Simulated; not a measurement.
Input and command of a calculation (plane waves; scalar-relativistic PAW potentials unless the input names others):

```yaml
crystal:
  lattice:
    - [4.1441162574, 0.0, 0.0]
    - [0.0, 4.1441162574, 0.0]
    - [0.0, 0.0, 11.8079956715]
  atoms:
    - { symbol: In, position: [0.0, 0.0, 0.25] }
    - { symbol: In, position: [0.0, 0.0, 0.75] }
    - { symbol: Ga, position: [0.5, 0.5, 0.5] }
    - { symbol: Ga, position: [0.5, 0.5, 0.0] }
    - { symbol: As, position: [0.5, 0.0, 0.3848548534] }
    - { symbol: As, position: [0.5, 0.0, 0.8848548534] }
    - { symbol: As, position: [0.0, 0.5, 0.1151451466] }
    - { symbol: As, position: [0.0, 0.5, 0.6151451466] }
basis:
  ecutwfc: "40 Ry/bohr"
kpoints:
  mp_grid: { grid: [12, 12, 4] }
hamiltonian:
  xc: pbesol
scf:
  occupations: { method: gaussian, width: 0.15 }
  max_iter: 60
output:
  forces: true
  eigenvalues: true
  stress: true
```

```bash
dft run input.yaml --threads 2 --pin off --max-ram 5120MiB --backend cpu --events-out ev --progress --plain --runs-dir out
```

Problem. Will this input run?

Solution. The program refuses it, because of a cutoff in the wrong unit (basis.ecutwfc: 420 → "40 Ry/bohr"). With the sound run's settings it is accepted.

Abridged log:
```
Error: YAML parse error: error: line 16 column 12: unknown unit factor `Ry/bohr`
  --> <input>:16:12
   |
14 |     - { symbol: As, position: [0.0, 0.5, 0.6151451466] }
15 | basis:
16 |   ecutwfc: "40 Ry/bohr"
   |            ^ unknown unit factor `Ry/bohr`
17 | kpoints:
18 |   mp_grid: { grid: [12, 12, 4] }
   |
```